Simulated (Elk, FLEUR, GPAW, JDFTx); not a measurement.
**Sn: energy against volume and a worked fit**

Symmetry: Fd-3m, No. 227, cubic system. The conventional cell has a = 6.467 Å, b = 6.467 Å, c = 6.467 Å, α = 90.00°, β = 90.00°, γ = 90.00°. Sn (site symmetry -43m) is surrounded by 4 Sn at 2.80 Å.

This isn't the form of Sn at room conditions, which is tetragonal (white tin).

The cell was scaled at fixed shape and fractions and run with GPAW, HGH pseudopotentials, cutoff 800 eV; LDA, k mesh 7 × 7 × 7 on the cell of 2 atoms, fermi-dirac occupations of 0.05 eV, no spin polarisation, no spin-orbit coupling. Energies are those that the program minimises, any entropy of the smearing included. For a metal such a mesh isn't converged to the digits shown.

```csv
V (Å³/atom),energy over the lowest row (meV/atom)
31.7748,4.81
32.4509,0.29
33.1269,0.00
33.8030,?
34.4791,10.27
35.1551,20.03
35.8312,32.40
```

Q: Fit the third-order Birch-Murnaghan form, give V0, B0 and B′, and predict the energy left open.

A: With y = (V0/V)^(2/3), E = E0 + (9 V0 B0/16) [(y - 1)³ B′ + (y - 1)² (6 - 4y)]. Least squares through the rows shown give V0 = 32.8344 Å³/atom, E0 = -0.36 meV, B0 = 45.49 GPa (1 eV/Å³ = 160.218 GPa) and B′ = 4.83, with a largest miss of 0.01 meV. At V = 33.8030 the form with these constants gives 3.47 meV; the run gave 3.47 meV an atom. Other set-ups at this level, from all their volumes (Å³/atom, GPa): Elk, all-electron APW+lo, large basis: V0 33.936, B0 44.44; FLEUR, all-electron, FLAPW: V0 33.897, B0 44.81; GPAW, PAW data sets generated for this functional: V0 33.696, B0 45.11; JDFTx, PseudoDojo-SR-LDA-0.4.1-standard: V0 33.909, B0 44.63. Measured volume: 34.16 Å³/atom at 300 K (a printed reference work), so the fit lies -3.9 % from it. The runs are for a static lattice.

Wall-clock times with 2 atoms in the input, where recorded: LDA equation of state in GPAW (2 runs), 1.8 to 2.8 min each on one thread of Arm Neoverse V1. Each time covers all that its run computed. The hosts were shared with other jobs, which can slow a run.
